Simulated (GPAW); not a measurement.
Set up this calculation in GPAW 26.7.0, as an ASE script.

```yaml
Task: relaxation of cell and atoms
Functional: PBEsol
Dispersion: D4
Potentials_or_basis: PAW data sets generated in the run's folder for this functional
Cutoff: 600 eV
Basis: pw
k_mesh: 12 × 12 × 12
Occupations: fermi-dirac, width 0.05 eV
Spin: no spin polarisation
Maxiter: 150
Optimizer: BFGS
Fmax: 0.02 eV/Å
Max_steps: 60
Convergence: density=1e-05 forces=0.0001
```

The system is Zn.

```
Zn
1.0
     0.00000    1.96478    1.96478
     1.96478    0.00000    1.96478
     1.96478    1.96478    0.00000
Zn
1
Cartesian
  0.0000 0.0000 0.0000
```

This isn't the form of Zn at room conditions, which is hcp.

The input as run:

run.py

```python
from ase import Atoms
from ase.calculators.mixing import SumCalculator
from ase.filters import FrechetCellFilter
from ase.io import write
from ase.optimize import BFGS
from dftd4.ase import DFTD4
from gpaw import GPAW, PW, setup_paths

setup_paths.insert(0, '.')

atoms = Atoms(['Zn'],
              cell=[[0.0, 1.964776, 1.964776],
                    [1.964776, 0.0, 1.964776],
                    [1.964776, 1.964776, 0.0]],
              scaled_positions=[[0.0, 0.0, 0.0]],
              pbc=True)

calc = GPAW(mode=PW(600),
            xc='PBEsol',
            kpts={'size': (12, 12, 12), 'gamma': True},
            occupations={'name': 'fermi-dirac', 'width': 0.05},
            nbands=13,
            convergence={'density': 1e-05, 'forces': 0.0001},
            maxiter=150,
            txt='gpaw.txt')
atoms.calc = SumCalculator([calc, DFTD4(method='pbesol')])
opt = BFGS(FrechetCellFilter(atoms), trajectory='relax.traj', logfile='-')
done = opt.run(fmax=0.02, steps=60)
calc.write('gs.gpw')
write('result.traj', atoms)
print('Converged:', done)
print('Cell:', atoms.cell.cellpar().round(4))
print('Volume:', round(atoms.get_volume(), 4))
print(atoms.get_scaled_positions().round(5))
```

Potentials or basis: PAW data sets generated in the run's folder for this functional, pw.

The run is started by

```console
$ gpaw-setup -f PBEsol Zn
$ OMP_NUM_THREADS=1 python run.py
```

It gave:

- Relaxed volume: 13.76 Å³/atom
- Relaxed cell: a = 2.690 Å, b = 2.690 Å, c = 2.690 Å, α = 60.00°, β = 60.00°, γ = 60.00°
- Space group after relaxing (to 0.05 Å): Fm-3m (No. 225)
- Energy gained by relaxing: 36.2 meV/atom
- Ionic steps: 4
- Pressure after relaxing: -0.2 GPa
- Band gap on the k mesh: none (metal or under the smearing width)
- Dispersion energy per atom: -0.204 eV

Caveat: the real-space grid changes only in steps as the cell moves; pairwise dispersion overbinds metals, which lowers pressure and volume.

Run time: 40 s on 1 thread of Arm Neoverse V1, on a shared host, peak memory 0.17 GiB.
